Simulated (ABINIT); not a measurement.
Runs of ABINIT 10.8.3 (patched build) on HfS2. It takes space group P-3m1 (No. 164, trigonal). The conventional cell has a = 3.640 Å, b = 3.640 Å, c = 6.056 Å, α = 90.00°, β = 90.00°, γ = 120.00°. Hf (site symmetry -3m) has 6 S at 2.54 Å as nearest neighbours. S (site symmetry 3m) is surrounded by 3 Hf at 2.54 Å. The cell is a database's computed one.

| task | level | potentials or basis | k mesh | cutoff (eV) | smearing | most SCF steps | gap on the mesh (eV) | pressure (GPa) | V0 of scaled cells (Å³/atom) | B0 (GPa) | largest force (eV/Å) |
| --- | --- | --- | --- | --- | --- | --- | --- | --- | --- | --- | --- |
| band structure | LDA-VWN | PseudoDojo NC SR LDA v0.4.1 standard | 8 × 8 × 5 | 789 | fermi-dirac 0.05 eV | - | 1.07 | -4.7 | - | - | (c) |
| single point | HSE06 | SPMS NC PBE v1.0 | 6 × 6 × 4 | 490 | fixed | 60 | 2.10 | 0.8 | - | - | 0.04 |
| equation of state | PBE | PseudoDojo NC SR PBE v0.4.1 standard | 8 × 8 × 5 | 789 | fermi-dirac 0.05 eV | - | - | - | 23.59 | (a) | - |
| equation of state | WC | PseudoDojo NC SR PBEsol v0.4.1 standard | 8 × 8 × 5 | 789 | fermi-dirac 0.05 eV | - | - | - | 22.82 | (b) | - |
| band structure | r2SCAN | PseudoDojo NC SR PBE v0.5 standard | 8 × 8 × 5 | 952 | fermi-dirac 0.05 eV | - | (d) | -0.1 | - | - | 0.04 |

Alike in all rows: no spin polarisation; cell as given.

**Question.** Estimate the missing entries.

**Answer.** (a) 91; (b) 97; (c) 0.31; (d) 1.51.

Caveats: spin-orbit coupling is left out, which moves the levels of the heavy elements (some runs); the potentials were made for another functional, which shifts forces and pressure (some runs); this functional lacks dispersion, which binds the layers, so the pressure and a relaxed spacing across them are unreliable (some runs); pressures at fixed basis lie under the slope of the energies (some runs); the cell was scaled at fixed shape and fractional positions, which overstates the stiffness of a crystal with free parameters, most of all of layers and chains (some runs); Libxc's HSE differs a little from that of other programs (some runs); a meta-GGA on potentials with a model core is unreliable (some runs).

A k mesh can miss the band edges, and the runs leave out spin-orbit coupling on Hf.

Wall-clock times with 3 atoms in the input: LDA-VWN band structure, 3.7 min on one thread; WC equation of state, 8.7 min on one thread; PBE equation of state, 9 min on one thread; r2SCAN band structure, 29 min on one thread; HSE06 single point, 44 min on 8 MPI ranks. They ran on Arm Neoverse V1 or Arm Neoverse V2. Launch command of the longest: `mpirun --bind-to none -np 8 abinit run.abi > log 2>&1`. The times give a sense of scale, and aren't a controlled comparison. The hosts were shared with other jobs, which can slow a run.
